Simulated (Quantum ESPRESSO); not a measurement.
The system is ZrSiO4 (Zircon).

```xyz
12
Lattice="-3.3035 3.3035 2.9910 3.3035 -3.3035 2.9910 3.3035 3.3035 -2.9910" Properties=species:S:1:pos:R:3 pbc="T T T"
Zr    0.0000    0.0000    0.0000
Zr    0.0000    3.3035    1.4955
Si    0.0000    0.0000    2.9910
Si    3.3035    0.0000    1.4955
O     2.0885    3.3035    1.0750
O     3.3035   -1.2150    2.5705
O     1.2150    0.0000    4.0660
O     3.3035    1.2150    2.5705
O     2.0885    0.0000    0.4205
O     0.0000    1.2150    1.9160
O     4.5185    0.0000    0.4205
O     3.3035    2.0885   -1.0750
```

| Item | Value |
| --- | --- |
| Program | Quantum ESPRESSO 7.5 |
| Task | Hubbard U by linear response |
| Functional | LDA |
| Potentials or basis | GBRV 1.5 LDA |
| Cutoff | 612 eV |
| Density cutoff | 4898 eV |
| k mesh | 4 × 4 × 4 |
| Occupations | fermi-dirac, width 0.05 eV |
| Spin | no spin polarisation |
| Hubbard terms | Zr d U = 0.0001 eV |
| Start of the occupations | default |
| Hubbard projectors | atomic |
| Form of the LDA correlation | PZ81 |
| Mixing beta | 0.3 |
| Most SCF iterations | 120 |
| SCF threshold | 2.4e-09 Ry |
| q mesh | 2 × 2 × 2 |

The first run showed a gap, so the response started from a second, tighter run with fixed occupations.

Problem. What Hubbard parameters does linear response give?

Solution. U = 1.75 eV on Zr 4d. The values belong to these projectors, potentials and this ground state, and don't carry over to other codes.

Hubbard U from linear response:
```csv
site,manifold,U (eV)
1,Zr-4d,1.75
2,Zr-4d,1.75
```
On the first site the bare response is -0.413 and the screened one -0.240 eV⁻¹.

Eigenvalues of the final occupation matrices:
| site | spin | trace | eigenvalues |
| --- | --- | --- | --- |
| Zr 1 4d | each | 2.13 | 0.34 0.42 0.42 0.44 0.52 |
| Zr 2 4d | each | 2.13 | 0.34 0.42 0.42 0.44 0.52 |

The Quantum ESPRESSO run behind this (12 atoms in its input) took 9.7 min (wall time) on 4 MPI ranks of Arm Neoverse V2. The host was shared with other jobs.
